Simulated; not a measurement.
Starting structure of a cell relaxation (symmetry kept):

```
CELL_PARAMETERS angstrom
7.13173 -1.89526 0.00000
7.13173 1.89526 0.00000
-1.85767 0.00000 6.36087
ATOMIC_POSITIONS crystal
Cs 0.12157 0.12157 0.34356
Cs 0.87843 0.87843 0.65644
Tl 0.35019 0.35019 0.14021
Tl 0.64981 0.64981 0.85979
O 0.75207 0.75207 0.20372
O 0.24793 0.24793 0.79628
```

These are results of DFT PBE, scalar-relativistic, plane waves, PAW, not measurements.

Settings: cutoff 420 eV, Γ-centred mesh 8×8×4 on the computed 6-atom cell, Gaussian smearing of 0.02 eV; no spin polarisation.

Question: What does it relax to?

Answer: The volume goes up by 1.52 Å³/atom to 30.17 Å³/atom, and the energy falls by 6.5 meV/atom. Final structure:
```
Cs Tl O
1.0
     7.25121   -1.93856   -0.00422
     7.25121    1.93856   -0.00422
    -1.89256    0.00000    6.44080
Cs Tl O
2 2 2
Direct
  0.12394 0.12394 0.34208
  0.87606 0.87606 0.65792
  0.34825 0.34825 0.14175
  0.65175 0.65175 0.85825
  0.75002 0.75002 0.20689
  0.24998 0.24998 0.79311
```

Spin–orbit coupling is left out, which can shift energies with elements as heavy as these.

Cost: a run of the PBE cell relaxation behind this (6 atoms in its input) took 3.8 min (wall time) on one thread of Arm Neoverse V2. Launch command: `dft run input.yaml --threads 1 --pin off --max-ram 2560MiB --backend cpu --events-out ev --progress --plain --runs-dir out`. The host was shared, so the time is rough. The program was a development build.
